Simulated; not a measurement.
Field gradients of Si3Mo5 from run to run

Cell of run 1: a Materials Project structure (computed, not necessarily an observed phase).

Space group I4/mcm (No. 140); a = 9.6460, c = 4.8971 Å.

| site | Wyckoff | site symmetry | x | y | z |
| --- | --- | --- | --- | --- | --- |
| Si1 | 8h | m.2m | 0.1672 | 0.3328 | 0.0000 |
| Si5 | 4a | 422 | 0.0000 | 0.0000 | 0.2500 |
| Mo7 | 16k | m.. | 0.7239 | 0.4231 | 0.0000 |
| Mo15 | 4b | -42m | 0.5000 | 0.0000 | 0.7500 |

One atom of each set is listed; the run and its k-mesh use a cell of 16 atoms with edges of 7.25, 7.25, 7.25 Å.

Relaxed positions (PBE, cell held):

Si1 (0.1674, 0.3326, 0.0000)
Si5 (0.0000, 0.0000, 0.2500)
Mo7 (0.7242, 0.4234, 0.0000)
Mo15 (0.5000, 0.0000, 0.7500)

All runs are DFT with the program (plane waves and PAW, scalar-relativistic unless spin–orbit coupling is named, Γ-centred meshes, Fermi–Dirac smearing where given) in this cell.

Run 1: PBE, gradients read without the response of the cores, atoms as given; 420 eV, 8×8×8 k-points, smearing 0.05 eV.
Run 2: PBE, gradients read without the response of the cores, atoms relaxed; 420 eV, 8×8×8 k-points, smearing 0.05 eV.
Run 3: r2SCAN, gradients read without the response of the cores, at the relaxed atoms; 500 eV, 8×8×8 k-points, smearing 0.05 eV.

(1) What does each run give, and what moves the gradients most?

## Answers

(1) 

```
run  Si1 V_zz (η)  Si5 V_zz (η)  Mo7 V_zz (η)  Mo15 V_zz (η)
  1   3.84 (0.37)   3.18 (0.00)   4.05 (0.89)    1.11 (0.00)
  2   3.86 (0.34)   3.16 (0.00)   4.02 (0.89)    1.22 (0.00)
  3   3.79 (0.37)   3.19 (0.00)   4.15 (0.79)    1.77 (0.00)
```

V_zz in 10²¹ V/m². Against run 1, the gradient tensors on these sites move by at most 0.10 in run 2 (Mo15), 0.66 in run 3 (Mo15). Taken one at a time, the functional (r2SCAN with its higher cutoff) moves the tensors on these sites by up to 0.56 (largest principal value of the change, on Mo15), the positions of the atoms (as given or relaxed) by 0.10 (Mo15).

Without spin–orbit coupling (the program notes it for Mo) the gradients can shift by some per cent, and by up to a factor of two, as the program warns. In runs 1, 2, 3 there is no gap above 0.1 eV, so the gradients can move by 10 % or more with the k-mesh.

Run times: 3 timed runs behind this (inputs of 16 atoms) took 44 s to 1.8 min of wall time each, on one thread of Intel Xeon 6975P-C (Granite Rapids). Launch command: `dft run input.yaml --threads 1 --pin off --max-ram 3072MiB --backend cpu --events-out ev --progress --plain --runs-dir out`. The hosts were shared, and the program was a development build.
